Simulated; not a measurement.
# Debugging a calculation of Ni$_{3}$Sn

Someone meant to compute Ni$_{3}$Sn with PBE, plane waves and PAW and wrote this input.

```yaml
crystal:
  lattice:
    - [0.0, 2.99, 2.99]
    - [2.99, 0.0, 2.99]
    - [2.99, 2.99, 0.0]
  atoms:
    - { symbol: Ni, position: [0.5, 0.5, 0.5] }
    - { symbol: Ni, position: [0.25, 0.25, 0.25] }
    - { symbol: Ni, position: [0.75, 0.75, 0.75] }
    - { symbol: Sn, position: [0.0, 0.0, 0.0] }
basis:
  ecutwfc: 420
kpoints:
  mp_grid: { grid: [12, 12, 12] }
hamiltonian:
  xc: pbe
scf:
  occupations: { method: gaussian, width: 0.1 }
  max_iter: 2
  convergence: { accept_max_iter: true }
  initial_density: { chi_scale: 0, normalization: atom }
output:
  forces: true
  stress: true
  eigenvalues: true
```

Command:

```bash
dft run input.yaml --threads 1 --pin off --max-ram 2560MiB --backend cpu --events-out ev --progress --plain --runs-dir out
```

The program printed (HF is the Harris–Foulkes energy, dr2 the density residual in eV):

```text
Warning: output.stress: scf.convergence.accept_max_iter lets an SCF close with its threshold on dr2 unmet. What such a close leaves in the stress no threshold then bounds, and a free energy that looks settled does not show it. To mend it, remove scf.convergence.accept_max_iter
Pseudopotential: Ni, paw, valence charge 18, recommended cutoff 420 eV (normal)
Pseudopotential: Sn, paw, valence charge 14, recommended cutoff 420 eV (normal)
Crystal: 4 atoms, lattice volume = 53.462 Å³
Basis set: ecut = 420 eV, 1037 PW (Γ), exchange–correlation on 60×60×60 points (8 copies of the dense FFT grid, shifted against one another)
Bands: 41, of which v1, the nominal top of the filled ones, is band 34 counted from 1 (33 counted from 0)
Symmetry: 48 space group operations
Space group: Fm-3m (ITA 225), of the structure as read, at distance tolerance 3.8e-5 Å
k-points: 72 of 1728
Initial density: superposition of atomic densities
SCF iter   1: HF=-23545.551640 eV  Δρ=1.58e-1  dr2=1.07e1
SCF iter   2: F=-23542.733895 eV  HF=-23544.392544 eV  Δρ=5.53e-2  dr2=2.08e0
stopped at the declared iteration budget: scf.max_iter = 2 spent with dr2 = 2.1e0 eV against the standard gate 1.0e-7 eV (scf.convergence.accept_max_iter; the run is reported unconverged — every observable carries the unconverged density's error)
SCF 1 stopped at its iteration budget after 2 iterations (unconverged): F = -23542.733895 eV  dr2 = 2.08e0
SCF stopped at the declared iteration budget after 2 iterations (unconverged)
Free energy (F): -23542.733895 eV
E sigma→0 (E₀):  -23542.728143 eV
Entropy (-TS):   -0.011505 eV (-2.876 meV/atom)
Fermi energy:    16.374765 eV
--- Forces (eV/Å), atoms counted from 1 ---
  atom   1  Ni     0.00000000     0.00000000    -0.00000000
  atom   2  Ni     0.00000000     0.00000000    -0.00000000
  atom   3  Ni     0.00000000    -0.00000000     0.00000000
  atom   4  Sn     0.00000000     0.00000000     0.00000000
--- Stress (GPa, compression-positive) ---
        1.626730       0.000000      -0.000000
        0.000000       1.626730      -0.000000
        0.000000       0.000000       1.626730
  P = ⅓ Tr σ = 1.6267 GPa (16.267 kbar)
```

Problem. What is the cause?
A. Starting moments without spin polarisation
B. An unconverged density accepted at the iteration limit
C. Cartesian positions typed as fractional ones
D. One k-point for a metal
E. A cutoff far under the potentials' need

Solution. B. The numbers come from a density that isn't self-consistent. The cure is a higher limit and no acceptance.

Fix (which also takes the starting density of the reference run):

```diff
 scf:
-  max_iter: 2
-  convergence: { accept_max_iter: true }
-  initial_density: { chi_scale: 0, normalization: atom }
```

The mended run converges, with no gap, a pressure of -3.26 GPa.

The mended run took 11 s on 1 thread of Arm Neoverse V1 (shared host), peak memory 0.41 GiB.